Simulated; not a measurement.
## How settings move the G0W0 gap of BN (P6_3/mmc)

BN (P6_3/mmc) from a database structure, relaxed with r2SCAN+rVV10; one-shot G0W0 without spin-orbit coupling. (Simulation; spin polarisation is off.)

```xyz
4
Lattice="2.4996 0.0000 0.0000 -1.2498 2.1647 0.0000 0.0000 0.0000 6.5842" Properties=species:S:1:pos:R:3 pbc="T T T"
B     0.0000    0.0000    4.9382
B     0.0000    0.0000    1.6461
N     1.2498    0.7216    1.6461
N     0.0000    1.4431    4.9382
```

Gaps are read over the mesh points alone. G0W0 here is at a finite number of bands, screening cutoff and k mesh, not at the basis limit.
```tsv
start	potentials	frequency model	mesh	empty bands	screening cutoff (eV)	Kohn-Sham gap (eV)	G0W0 gap (eV)
PBE	PAW	contour deformation	9×9×4	106	120	3.60	5.03
PBE	PAW	contour deformation	9×9×4	263	220	3.60	5.20
PBE	PAW	contour deformation	9×9×4	484	300	3.60	5.25
HSE06	PAW	contour deformation	9×9×4	263	220	4.89	5.83
r2SCAN	PAW	contour deformation	9×9×4	263	220	4.16	5.45
PBE0	PAW	contour deformation	9×9×4	263	220	5.62	6.05
PBE	PAW	Godby-Needs pole	9×9×4	263	220	3.60	5.11
PBE	PAW	contour deformation	12×12×4	57	80	3.60	4.93
PBE	norm-conserving	contour deformation	9×9×4	263	220	3.60	5.23
```

The quasiparticle gap on this mesh is 5.25 eV (H to K), against 3.60 eV from PBE: +1.65 eV. Renormalisation factors Z lie between 0.74 and 0.84.

Raising bands and cutoff together moves the gap by +0.17 eV (120 to 220 eV), then +0.05 eV (220 to 300 eV); the last step is still large, so the basis limit isn't reached. Starting from HSE06 (4.89 eV against PBE's 3.60 eV) gives 5.83 eV, +0.63 eV from G0W0@PBE at the same screening cutoff. Starting from r2SCAN (4.16 eV against PBE's 3.60 eV) gives 5.45 eV, +0.25 eV from G0W0@PBE at the same screening cutoff. Starting from PBE0 (5.62 eV against PBE's 3.60 eV) gives 6.05 eV, +0.85 eV from G0W0@PBE at the same screening cutoff. The Godby-Needs plasmon pole differs from contour deformation by -0.09 eV. Norm-conserving potentials (wave cutoff 1240 eV against 420 eV) shift the quasiparticle gap by +0.03 eV and the PBE gap by 0.00 eV. r2SCAN runs take a wave cutoff of 500 eV.

Run times: 9 timed runs behind this (inputs of 4 atoms) took 17 s to 3.8 min of wall time each (median 1.7 min), on one NVIDIA H100 GPU, with 4 threads of AMD EPYC 7R13 (Zen 3). The hosts were shared with other jobs. The program was a development build.
